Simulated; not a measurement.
GdAlO3, 5 atoms in the cell. The structure is cubic, space group Pm-3m (No. 221). The conventional cell has a = 3.735 Å, b = 3.735 Å, c = 3.735 Å, α = 90.00°, β = 90.00°, γ = 90.00°. Around Gd (site symmetry m-3m) lie 12 O at 2.64 Å. Around Al (site symmetry m-3m) lie 6 O at 1.87 Å. O (site symmetry 4/mmm) is surrounded by 2 Al at 1.87 Å. The cell comes from a database or a generator and needn't be the stable form of this composition.

| Quantity | Value |
| --- | --- |
| Program | unnamed code |
| Task | band structure |
| Functional | PBE0 |
| Potentials or basis | built-in PAW |
| Cutoff | 420 eV (not typed: the program's choice for these potentials) |
| k mesh | 6 × 6 × 6 |
| Occupations | fermi-dirac, width 0.05 eV |
| Spin | collinear spin, ferromagnetic start |
| Starting moments | [7.0, 0.0, 0.0, 0.0, 0.0] μB |
| Path | [["G", "X", "M", "G", "R", "X"], ["M", "R"]] |
| Points for each segment of the path | 4 |

Hardware: 1 × NVIDIA H100 80GB HBM3 with 2 threads of AMD EPYC 7R13 Processor (Zen 3), with other jobs on the host.

Q: Estimate the wall time of this run.

A: It took 2.5 min on 1 × NVIDIA H100 80GB HBM3 with 2 threads of AMD EPYC 7R13 Processor (Zen 3) (shared host), peak memory 3.1 GiB. Counts: scf iterations 26, plane waves 1021, k points 20, bands 32.
